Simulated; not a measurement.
# BaZnAsF (P4/nmm): zone-centre phonons and dielectric response

Perturbation theory with PBEsol on the PBEsol cell, ground state and force constants on a 6×6×2 mesh. No spin polarisation and no zero-point or thermal motion.

The symmetry is P4/nmm (No. 129, tetragonal); conventional cell a = 4.194 Å, c = 9.402 Å, 20.67 Å³ an atom. Ba is surrounded by 4 F at 2.61 Å and 4 As at 3.40 Å; Zn is surrounded by 4 As at 2.57 Å; As is surrounded by 4 Zn at 2.57 Å and 4 Ba at 3.40 Å; F is surrounded by 4 Ba at 2.61 Å.

```yaml
crystal:
  lattice:
    - [4.19391, 0.00000, 0.00000]
    - [0.00000, 4.19391, 0.00000]
    - [0.00000, 0.00000, 9.40222]
  atoms:
    - { symbol: Ba, position: [0.00000, 0.50000, 0.83553] }
    - { symbol: Ba, position: [0.50000, 0.00000, 0.16447] }
    - { symbol: Zn, position: [0.50000, 0.50000, 0.50000] }
    - { symbol: Zn, position: [0.00000, 0.00000, 0.50000] }
    - { symbol: As, position: [0.00000, 0.50000, 0.34220] }
    - { symbol: As, position: [0.50000, 0.00000, 0.65780] }
    - { symbol: F, position: [0.50000, 0.50000, 0.00000] }
    - { symbol: F, position: [0.00000, 0.00000, 0.00000] }
```

Optical modes without the longitudinal term:
```
ω (cm⁻¹)  degeneracy  IR intensity, summed over the level ((D/Å)²/amu)
      33           2                                              0.00
      71           2                                              0.20
      81           1                                              2.44
      89           2                                              0.00
     132           1                                              0.00
     135           1                                              0.00
     146           2                                             23.58
     164           2                                              0.00
     180           1                                              0.00
     201           2                                             14.21
     202           1                                              0.00
     206           1                                              8.43
     259           2                                              0.00
     272           1                                             13.49
```

All optical modes at Γ are real, from 33 to 272 cm⁻¹ without the longitudinal term; this says nothing of other wave vectors. With the long-range field the highest mode reaches 350 cm⁻¹. The program warns that the force constants, and all that is formed from them, aren't settled on this k mesh. Of the real levels 6 are infrared active, the strongest at 146 cm⁻¹.

ε∞: 9.38 along x and y, 5.21 along z. With the ions relaxed, ε⁰ is 19.0 along x and y, 15.0 along z. Born charges, averaged over directions: Ba +3.07, Zn +1.65, As -2.81, F -1.91 e.

For comparison, on the r2SCAN cell the mean ε∞ is 6.95 with r2SCAN (ground state on 6×6×2; least gap 0.59 eV), 7.9 with PBE (ground state on 6×6×2; least gap 0.26 eV).

The runs are scalar-relativistic, without spin-orbit coupling.

Timing: 8 timed runs behind this took 8.3 s to 3.4 min of wall time each (median 46 s), on 4 threads of Intel Xeon Platinum 8488C (Sapphire Rapids). For example: PBE band structure (8 atoms), 8.3 s; r2SCAN single point (8 atoms), 9.1 s; PBE relaxation (8 atoms), 31 s; r2SCAN relaxation (8 atoms), 44 s; PBEsol relaxation (8 atoms), 49 s; PBEsol phonon run, 2.7 min. Launch command: `dft run input.yaml --threads 4 --pin off --max-ram 7372MiB --backend cpu --events-out ev --progress --plain --runs-dir out`. This isn't a like-for-like benchmark. The hosts were shared, and the program was a development build.
